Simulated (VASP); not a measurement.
The system is ScB12.

```
Sc B
1.0
     0.00000    3.70206    3.70206
     3.70206    0.00000    3.70206
     3.70206    3.70206    0.00000
Sc B
1 12
Direct
  0.00000 0.00000 0.00000
  0.83864 0.16136 0.50000
  0.16136 0.83864 0.50000
  0.50000 0.83864 0.16136
  0.16136 0.50000 0.50000
  0.50000 0.50000 0.83864
  0.50000 0.50000 0.16136
  0.50000 0.83864 0.50000
  0.16136 0.50000 0.83864
  0.83864 0.50000 0.50000
  0.50000 0.16136 0.50000
  0.83864 0.50000 0.16136
  0.50000 0.16136 0.83864
```

The cell comes from a database or a generator and needn't be the stable form of this composition.

Base run:

| Quantity | Value |
| --- | --- |
| Program | VASP 6.6.1 |
| Functional | PBE |
| Potentials or basis | VASP PAW PBE potentials, release 64 (Sc_sv, B) |
| Cutoff | 520 eV |
| k mesh | 8 × 8 × 8 |
| Occupations | fermi-dirac, width 0.05 eV |
| Spin | no spin polarisation |

Its results: band gap on the k mesh none (metal or under the smearing width); pressure 0.5 GPa; largest force 0.021 eV/Å.

Task: The run is repeated on the same cell with these changes: functional from PBE to r2SCAN; further incar settings from ALGO = Fast; EDIFF = 1e-08; NBANDS = 36 to ALGO = Normal; EDIFF = 1e-08; NBANDS = 36. What comes out?

Result: Band gap on the k mesh none (metal or under the smearing width); pressure -0.1 GPa; largest force 0.010 eV/Å.

Caveats: the PAW data sets were made with another functional, which shifts forces and pressure a little (some runs).

Cost: of two timed runs behind this (inputs of 13 atoms), the shorter took 4.6 min of wall time and the longer 9.9 min, on one MPI rank of Intel Xeon Platinum 8488C (Sapphire Rapids). Launch command: `mpirun -np 1 vasp_std > vasp.out`. The hosts were shared with other jobs.
